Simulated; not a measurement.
# Electric field gradients in ScPt₃

Theory: DFT PBEsol, scalar-relativistic, plane waves, PAW. Plane waves to 420 eV; Γ-centred k mesh 10×10×10; Fermi-Dirac smearing of 0.15 eV. No spin polarisation.

The cell, relaxed at this level:
```
CELL_PARAMETERS angstrom
3.95369 0.00000 0.00000
0.00000 3.95369 0.00000
0.00000 0.00000 3.95369
ATOMIC_POSITIONS crystal
Sc 0.00000 0.00000 0.00000
Pt 0.00000 0.50000 0.50000
Pt 0.50000 0.00000 0.50000
Pt 0.50000 0.50000 0.00000
```

In a metal these results depend on the k mesh and the smearing. Spin–orbit coupling is left out, which matters for gradients at heavy nuclei.

Give V_zz (10²¹ V/m²) and the asymmetry η at each distinct site.

Answers

```
       atom V_zz                 η
Sc (atom 1)  0.000  zero by symmetry
Pt (atom 2)  -6.14              0.00
```

Cost: 1 run of about 0.14 core-minutes, on Arm Neoverse V1 (shared hosts).